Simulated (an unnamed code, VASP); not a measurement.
# FeO (Wuestite): VASP and the unnamed code over several settings

```
Fe O
1.0
     0.00000    2.12627    2.12627
     2.12627    0.00000    2.12627
     2.12627    2.12627    0.00000
Fe O
1 1
Direct
  0.00000 0.00000 0.00000
  0.50000 0.50000 0.50000
```

Change from the starting cell: volume scaled by 0.96.

Single points on this cell with VASP 6.6.1 and the unnamed code. Each row is one pair of runs. Alike in all rows: spin: collinear, ferromagnetic start; k mesh: 11 × 11 × 11; smearing: fermi-dirac, width 0.05 eV; VASP's potentials, cutoff: VASP PAW PBE potentials, release 64 (Fe, O), 520 eV.

```tsv
level	unnamed code's potentials, cutoff	gap on the k mesh at the Fermi level (eV), VASP	gap on the k mesh at the Fermi level (eV), the unnamed code	pressure (GPa), VASP	pressure (GPa), the unnamed code	net moment per atom (μB), VASP	net moment per atom (μB), the unnamed code
PBE	unnamed-code PAW, 420 eV	none	none	8.3	8.0	2.00	2.00
PBE	unnamed-code PAW earlier set, 930 eV	none	none	8.3	8.0	2.00	2.00
PBE	PseudoDojo stringent (PBE files), 1605 eV	none	none	8.3	7.2	2.00	2.00
PBEsol	unnamed-code PAW, 420 eV	none	none	-0.5	-0.9	2.00	2.00
```

Pressure (GPa): the two programs differ by at most 1.06; net moment per atom (μB): the two programs differ by at most 0.

A gap of «none» marks a metal or a gap that the smearing closes.

Caveats: a cell with one magnetic atom can't hold antiferromagnetic order, which such compounds often take (some rows); semilocal functionals often make such compounds metallic where correlation or magnetic order opens a gap, which also shifts bond lengths (some rows); the PAW data sets were made with another functional, which shifts forces and pressure a little (VASP); the pressure holds a Pulay correction of +0.7 GPa for the finite cutoff (unnamed code); the PAW data sets come from PBE, with cores solved anew for the run's functional, which leaves a small shift of forces and pressure (unnamed code).

Wall times: PBEsol single point in the unnamed code, 4 s on one thread; PBE single point in the unnamed code (3 runs), 4.2 to 7.7 s each on 1 to 2 threads. They ran on various AMD EPYC, Arm Neoverse and Intel Xeon processors. Each time covers all that its run computed. The hosts were shared, and the unnamed code was a development build.
